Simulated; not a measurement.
## VRu

```
CELL_PARAMETERS angstrom
3.00000 0.00000 0.00000
0.00000 3.00000 0.00000
0.00000 0.00000 3.00000
ATOMIC_POSITIONS crystal
V 0.50000 0.50000 0.50000
Ru 0.00000 0.00000 0.00000
```

Atoms are numbered in the order listed.

The conventional cell has a = 3.000 Å, b = 3.000 Å, c = 3.000 Å, α = 90.00°, β = 90.00°, γ = 90.00°. V (atom 1) has 8 Ru at 2.60 Å as nearest neighbours. Ru (atom 2) has 8 V at 2.60 Å as nearest neighbours.

The cell is COD entry 1527980, as deposited and not checked against the literature; nothing was relaxed.

The magnetic state is the one reached from the start moments; no search over orders was made, so it needn't be the ground state.

Methods: DFT, PBE, all-electron LAPW, scalar-relativistic; DFT, PBE, PAW with the program's default frozen-core files, scalar-relativistic; DFT, PBE, all-electron PAW with datasets made for the crystal, scalar-relativistic.

For LAPW: a Γ-centred 11×11×11 k mesh, Fermi–Dirac smearing of 0.08 eV, basis error target 0.25 meV/atom, spin-polarised from start moments V1 1.5 μB. PAW takes a cutoff of 420 eV at this cell. The crystal-made all-electron datasets (AE datasets) take a cutoff of 300 eV at this cell. The runs share mesh, smearing and spin set-up. Values come from LAPW unless marked.

```json
{
  "Pressure at this cell": "1.65 GPa",
  "Band gap": "none: bands cross the Fermi level, a metal",
  "Moment of the cell": "0.38 μB",
  "Moments in the spheres": "V1 0.38, Ru2 -0.03 μB",
  "Density of states at the Fermi level (0.2 eV bin)": "2.96 states/eV per cell",
  "Löwdin charges (with 0.23 e of the cell spilling out of the atomic basis, so their sizes and signs hang on that basis)": "V1 0.37, Ru2 -0.13 e",
  "Bader charges (from the PAW run)": "V1 +1.01, Ru2 -1.01 e",
  "Contact hyperfine fields (crystal-made datasets)": "V1 -0.9, Ru2 -0.4 T, core polarisation included, positive along the moment of the spin-up electrons",
  "Volume per atom": "13.50 Å³"
}
```

Cost: 3 timed runs behind this (inputs of 2 atoms) needed 23 to 77 s of wall time each, on one thread (processor not recorded). Launch command: `dft run input.yaml --threads 1 --pin off --max-ram 3072MiB --backend cpu --events-out ev --progress --plain --runs-dir out`. The program was a development build.
